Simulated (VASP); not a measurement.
# CoGe (P2_13) in VASP: notebook, part 2 of 2

VASP 6.6.1. The steps go on from the part before.

## 3. Relaxation of cell and atoms, PBE

This run uses another cell than the first one, of 12.46 Å³/atom, 1.038 times its volume.

Input file INCAR:

```
ALGO = Normal ; EDIFF = 1E-7
EDIFFG = -0.005 ; ENCUT = 600
GGA = PE ; IBRION = 2
ISIF = 3 ; ISMEAR = 1
KPAR = 4 ; LASPH = T
LCHARG = F ; LREAL = F
LWAVE = F ; NELM = 80
NSW = 90 ; PREC = Accurate
SIGMA = 0.1
```

Input file KPOINTS:

```
k-points
0
Gamma
  8 8 8
```

Input file POSCAR:

```
CoGe                                    
1.0
    4.6363470917     -0.0000000000      0.0000000000
   -0.0000000000      4.6363470917     -0.0000000000
    0.0000000000     -0.0000000000      4.6363470917
  Co              Ge            
     4     4
Direct
     0.1362240159420824    0.1362240159420824    0.1362240159420824
     0.3637759840579177    0.8637759840579178    0.6362240159420822
     0.6362240159420822    0.3637759840579177    0.8637759840579178
     0.8637759840579178    0.6362240159420822    0.3637759840579177
     0.8395004648547548    0.8395004648547548    0.8395004648547548
     0.6604995351452452    0.1604995351452450    0.3395004648547550
     0.3395004648547550    0.6604995351452452    0.1604995351452450
     0.1604995351452450    0.3395004648547550    0.6604995351452452
```

Potentials or basis: VASP PAW PBE potentials, release 64 (Co, Ge_d).

Command:

```sh
$ cat potpaw_PBE.64/Co/POTCAR potpaw_PBE.64/Ge_d/POTCAR > POTCAR
$ mpirun -np 4 vasp_std > vasp.out
```

OUTCAR:

```text
EDIFF = 1E-7
   EDIFFG = -0.005
   ENCUT = 600
   GGA = PE
   IBRION = 2
   ISIF = 3
   ISMEAR = 1
   LASPH = T
   LREAL = F
   NELM = 80
   NSW = 90
   PREC = Accurate

 ion  position               nearest neighbor table
   1  0.136  0.136  0.136-   5 2.38   6 2.40   7 2.40   8 2.40   7 2.61   8 2.61   6 2.61   3 2.84
                             4 2.84   2 2.84   2 2.84   4 2.84   3 2.84
   2  0.364  0.864  0.636-   6 2.38   5 2.40   7 2.40   8 2.40   7 2.61   8 2.61   5 2.61   1 2.84
                             1 2.84   3 2.84   3 2.84   4 2.84   4 2.84
   3  0.636  0.364  0.864-   7 2.38   5 2.40   8 2.40   6 2.40   8 2.61   6 2.61   5 2.61   1 2.84
                             4 2.84   2 2.84   2 2.84   4 2.84   1 2.84
   4  0.864  0.636  0.364-   8 2.38   5 2.40   6 2.40   7 2.40   6 2.61   7 2.61   5 2.61   1 2.84
                             3 2.84   2 2.84   1 2.84   2 2.84   3 2.84
   5  0.840  0.840  0.840-   1 2.38   4 2.40   3 2.40   2 2.40   3 2.61   4 2.61   2 2.61   6 2.88
                             7 2.88   8 2.88   7 2.88   6 2.88   8 2.88
   6  0.660  0.160  0.340-   2 2.38   1 2.40   4 2.40   3 2.40   4 2.61   3 2.61   1 2.61   5 2.88
                             7 2.88   8 2.88   5 2.88   7 2.88   8 2.88
   7  0.340  0.660  0.160-   3 2.38   1 2.40   2 2.40   4 2.40   2 2.61   4 2.61   1 2.61   5 2.88
                             6 2.88   8 2.88   5 2.88   6 2.88   8 2.88
   8  0.160  0.340  0.660-   4 2.38   1 2.40   3 2.40   2 2.40   3 2.61   2 2.61   1 2.61   5 2.88
[... 1604 lines left out ...]

  FORCE on cell =-STRESS in cart. coord.  units (eV):
  Direction    XX          YY          ZZ          XY          YZ          ZX
  --------------------------------------------------------------------------------------
  -------------------------------------------------------------------------------------
  Total       -0.0358627     -0.0358627     -0.0358627      0.0000000      0.0000000      0.0000000
  in kB       -0.5765348     -0.5765348     -0.5765348      0.0000000      0.0000000      0.0000000
  external PRESSURE =      -0.5765348 kB  Pullay stress =       0.0000000 kB

 VOLUME and BASIS-vectors are now :
 -----------------------------------------------------------------------------
  energy-cutoff  :      600.00
  volume of cell :       99.66
      direct lattice vectors                 reciprocal lattice vectors
     4.636347092  0.000000000  0.000000000     0.215687044  0.000000000  0.000000000
     0.000000000  4.636347092  0.000000000     0.000000000  0.215687044  0.000000000
     0.000000000  0.000000000  4.636347092     0.000000000  0.000000000  0.215687044

 POSITION                                       TOTAL-FORCE (eV/Angst)
 -----------------------------------------------------------------------------------
      0.63158      0.63158      0.63158        -0.002873     -0.002873     -0.002873
      1.68659      4.00477      2.94976         0.002873      0.002873     -0.002873
      2.94976      1.68659      4.00477        -0.002873      0.002873      0.002873
      4.00477      2.94976      1.68659         0.002873     -0.002873      0.002873
      3.89222      3.89222      3.89222        -0.000122     -0.000122     -0.000122
      3.06231      0.74413      1.57404         0.000122      0.000122     -0.000122
      1.57404      3.06231      0.74413        -0.000122      0.000122      0.000122
      0.74413      1.57404      3.06231         0.000122     -0.000122      0.000122
 -----------------------------------------------------------------------------------
    total drift:                               -0.000000      0.000000     -0.000000

  FREE ENERGIE OF THE ION-ELECTRON SYSTEM (eV)
  ---------------------------------------------------
  free  energy   TOTEN  =       -47.8374879518 eV

  energy  without entropy=      -47.8422819225  energy(sigma->0) =      -47.83908594

 reached required accuracy - stopping structural energy minimisation
```

OSZICAR:

```text
N       E                     dE             d eps       ncg     rms          rms(c)
DAV:   1     0.107572688074E+04    0.10757E+04   -0.42106E+04  5829   0.490E+03
DAV:   2     0.183714428890E+03   -0.89201E+03   -0.85638E+03  4950   0.114E+03
DAV:   3    -0.328307234215E+02   -0.21655E+03   -0.20820E+03  4950   0.309E+02
DAV:   4    -0.513934024002E+02   -0.18563E+02   -0.18237E+02  5656   0.996E+01
DAV:   5    -0.519207500426E+02   -0.52735E+00   -0.52648E+00  5585   0.189E+01    0.206E+01
DAV:   6    -0.565749248663E+02   -0.46542E+01   -0.74825E+01  6571   0.730E+01    0.241E+01
DAV:   7    -0.478185660588E+02    0.87564E+01   -0.34736E+01  5444   0.568E+01    0.445E+00
DAV:   8    -0.478983089104E+02   -0.79743E-01   -0.30493E+00  5528   0.807E+00    0.221E+00
DAV:   9    -0.478384869514E+02    0.59822E-01   -0.24003E-01  5794   0.487E+00    0.414E-01
DAV:  10    -0.478377023007E+02    0.78465E-03   -0.23718E-02  6197   0.132E+00    0.190E-01
DAV:  11    -0.478374616188E+02    0.24068E-03   -0.17910E-03  6319   0.415E-01    0.835E-02
DAV:  12    -0.478374893467E+02   -0.27728E-04   -0.21438E-04  6458   0.146E-01    0.216E-02
DAV:  13    -0.478374880145E+02    0.13321E-05   -0.17425E-05  6649   0.449E-02    0.533E-03
DAV:  14    -0.478374882232E+02   -0.20861E-06   -0.19540E-06  6543   0.130E-02    0.203E-03
DAV:  15    -0.478374880098E+02    0.21337E-06   -0.33527E-07  4545   0.464E-03    0.521E-04
DAV:  16    -0.478374879518E+02    0.58009E-07   -0.58952E-08  2979   0.239E-03
   1 F= -.47837488E+02 E0= -.47839086E+02  d E =-.478375E+02
```

Run time: 2 min. Hardware: 4 MPI ranks of Intel Xeon Platinum 8488C (Sapphire Rapids), shared host; peak memory 0.38 GiB.

What came out:

```yaml
Free_energy: -47.8375 eV
Pressure_after_relaxing: -0.1 GPa
Largest_force_after_relaxing: 0.005 eV/Å
Band_gap_on_the_k_mesh: none (metal or under the smearing width)
```

Forces in eV/Å, atoms in the order of the input:
```
Co  -0.003 -0.003 -0.003
Co   0.003  0.003 -0.003
Co  -0.003  0.003  0.003
Co   0.003 -0.003  0.003
Ge   0.000  0.000  0.000
Ge   0.000  0.000  0.000
Ge   0.000  0.000  0.000
Ge   0.000  0.000  0.000
```

Final structure:
```
Co Ge
1.0
     4.63635    0.00000    0.00000
     0.00000    4.63635    0.00000
     0.00000    0.00000    4.63635
Co Ge
4 4
Direct
  0.13622 0.13622 0.13622
  0.36378 0.86378 0.63622
  0.63622 0.36378 0.86378
  0.86378 0.63622 0.36378
  0.83950 0.83950 0.83950
  0.66050 0.16050 0.33950
  0.33950 0.66050 0.16050
  0.16050 0.33950 0.66050
```

Levels at points of the mesh, in eV from the Fermi level:
```tsv
k point	band 43	band 44	band 45	band 46	band 47	band 48	band 49	band 50
(0.00, 0.00, 0.00)	-0.62	-0.62	-0.04	-0.04	-0.04	1.79	1.79	1.79
(0.50, 0.00, 0.00)	-0.52	-0.52	-0.36	-0.36	0.93	0.93	0.98	0.98
(0.50, 0.50, 0.00)	-0.80	-0.80	0.03	0.03	0.36	0.36	1.44	1.44
(0.50, 0.50, 0.50)	-0.92	-0.92	-0.18	-0.18	-0.18	-0.18	4.43	4.43
```

Caveat: the relaxation stopped at its first step, so nothing moved. Spin polarisation is off, so any magnetic state and its effect on volume and gap are missing.
